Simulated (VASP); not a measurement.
A run of VASP 6.6.1 is set up as follows.

POSCAR

```
LiHS
1.0
   -6.1138026100      0.0000000000      0.0000000000
    0.0000000000     -2.7895496100      2.7381020200
    0.0000000000      2.7895496100      2.7381020200
Li S H
2 2 2
Direct
    0.5000000000      0.5016600000      0.5016600000
    0.0000000000      0.5016600000      0.5016600000
    0.2500000000      0.4753400000      0.9987600000
    0.7500000000      0.9987600000      0.4753400000
    0.7500000000      0.9834900000      0.1330900000
    0.2500000000      0.1330900000      0.9834900000
```

Contents of INCAR.step1:

```
PREC     = Accurate       # precision mode
ENCUT    = 520            # plane-wave cutoff, eV
ISMEAR   = -5             # smearing method
SIGMA    = 0.1            # smearing width, eV
LREAL    = False          # projectors in reciprocal space
LASPH    = True           # aspherical terms in the spheres
NELM     = 100            # most SCF steps
GGA      = PE             # functional
ALGO     = Normal         # electronic algorithm
EDIFF    = 1E-4           # SCF threshold, eV
LWAVE    = True           # write WAVECAR
LCHARG   = False          # write CHGCAR
```

INCAR.step2

```
PREC     = Accurate       # precision mode
ENCUT    = 520            # plane-wave cutoff, eV
EDIFF    = 1E-6           # SCF threshold, eV
ISMEAR   = -1             # smearing method
SIGMA    = 0.1            # smearing width, eV
LREAL    = False          # projectors in reciprocal space
LASPH    = True           # aspherical terms in the spheres
NELM     = 100            # most SCF steps
ALGO     = Normal         # electronic algorithm
ISIF     = 2              # what is computed and relaxed
LWAVE    = False          # write WAVECAR
LCHARG   = False          # write CHGCAR
METAGGA  = R2SCAN         # meta-GGA
LMIXTAU  = True         
LORBIT   = 11             # projections on sites
ISTART   = 1
```

KPOINTS

```
Automatic mesh
0
Gamma
  4 7 7
```

Potentials or basis: VASP PAW PBE potentials, release 64 (Li_sv, S, H).

Run with:

```bash
$ cat potpaw_PBE.64/Li_sv/POTCAR potpaw_PBE.64/S/POTCAR potpaw_PBE.64/H/POTCAR > POTCAR
$ cp INCAR.step1 INCAR
$ mpirun -np 1 vasp_std > vasp.out
$ cp INCAR.step2 INCAR
$ mpirun -np 1 vasp_std > vasp.out
```

(1) What does it give for the band gap on the k mesh?

(2) Estimate the largest force.

Answers

(1) 4.03 eV, direct.

(2) 0.126 eV/Å.

Caveat: the PAW data sets were made with another functional, which shifts forces and pressure a little; an odd mesh through Γ misses points on the zone boundary, where band edges often lie.

The r2SCAN single point behind this (6 atoms in its input) needed 2.2 min of wall time on one MPI rank of Intel Xeon Platinum 8488C (Sapphire Rapids). The host was shared with other jobs.
